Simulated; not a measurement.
# Ge2Mo: the effect of strain

The system is Ge2Mo.

```xyz
3
Lattice="-1.5937 1.5937 4.0932 1.5937 -1.5937 4.0932 1.5937 1.5937 -4.0932" Properties=species:S:1:pos:R:3 pbc="T T T"
Mo    0.0000    0.0000    0.0000
Ge    0.0000    0.0000    2.7697
Ge    0.0000    0.0000    5.4167
```

The cell comes from a database or a generator and needn't be the stable form of this composition.

Alike in all runs:

* Program: an electronic-structure code
* Task: single point
* Functional: PBEsol
* Potentials or basis: built-in PAW
* Cutoff: 420 eV (not typed: the program's choice for these potentials)
* k mesh: 9 × 9 × 9
* Occupations: fermi-dirac, width 0.05 eV
* Spin: no spin polarisation
* Kind of strain: biaxial

One run gave: pressure 14.6 GPa. Which strain did it use?
A. -0.01
B. 0.02
C. -0.02
D. -0.04
E. 0.01

D.

```csv
strain,k mesh,pressure (GPa)
-0.04,10 × 10 × 10,14.6
-0.02,10 × 10 × 10,5.2
-0.01,10 × 10 × 10,1.2
0,9 × 9 × 9,-2.3
0.01,9 × 9 × 9,-5.5
0.02,9 × 9 × 9,-8.3
0.04,9 × 9 × 9,-13.0
```

Caveats: the PAW data sets come from PBE, with cores solved anew for the run's functional, which leaves a small shift of forces and pressure.

Cost: 7 timed runs behind this (PBEsol single point; inputs of 3 atoms) took 4.2 to 7.7 s of wall time each (median 5.2 s), on 2 threads of Intel Xeon at 2.5 GHz (Skylake/Cascade Lake). The hosts were shared with other jobs. The program was a development build.
